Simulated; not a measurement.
**LiAuC₂: what symmetry allows forces and stress to be**

```
CELL_PARAMETERS angstrom
3.85149 0.00000 0.00000
-1.92574 3.28779 0.00000
0.00000 0.00000 5.13991
ATOMIC_POSITIONS crystal
Li 0.99392 0.98784 0.50000
C 0.67193 0.34386 0.36796
C 0.67193 0.34386 0.63204
Au 0.66222 0.32443 0.00000
```

Method: DFT PBEsol, scalar-relativistic, plane waves, PAW.

Plane waves to 420 eV, a k mesh through Γ of 9×9×6 on the computed 4-atom cell and Gaussian smearing (0.02 eV); no spin polarisation.

This distorted cell has space group Amm2, with 4 operations.

Problem. Without a calculation: in which directions can each atom feel a force?

Solution. A force must be left unchanged by every operation that keeps its atom in place, so it lies in the space that those operations leave fixed. Atoms that the group maps onto each other feel forces of one size.
```tsv
atom	site symmetry	operations at the site	equivalent to atom	allowed force (Cartesian)
Li1	mm2	4	1	along (0.00, 1.00, 0.00)
C2	.m.	2	2	in the plane normal to (1.00, 0.00, 0.00)
C3	.m.	2	2	in the plane normal to (1.00, 0.00, 0.00)
Au4	mm2	4	4	along (0.00, 1.00, 0.00)
```

That leaves 4 independent force components of 12, tied by 1 condition that the forces sum to zero, so 3 remain. A relaxation in this cell that keeps the symmetry moves the atoms in these directions alone.

Problem. And the stress tensor?

Solution. It must be invariant under the point group, which leaves 3 independent components: yz, xz, xy vanish.

Problem. Do the computed values obey this?

Solution. Yes. Forces (eV/Å):
```
Li1  0.000  0.325  0.000
C2   0.000 -0.334  7.850
C3   0.000 -0.334 -7.850
Au4  0.000  0.343  0.000
```

Stress (GPa, compression positive, xx yy zz yz xz xy): -1.21 0.46 -5.63 0.00 0.00 0.00. The program imposes the same operations on density, forces and stress, so this confirms the analysis and is no independent test of the calculation.

Spin–orbit coupling is left out, which can shift energies with elements as heavy as these.

Time and hardware: the PBEsol single point behind this (4 atoms in its input) took 12 s on one thread (processor not recorded). The program was a development build.
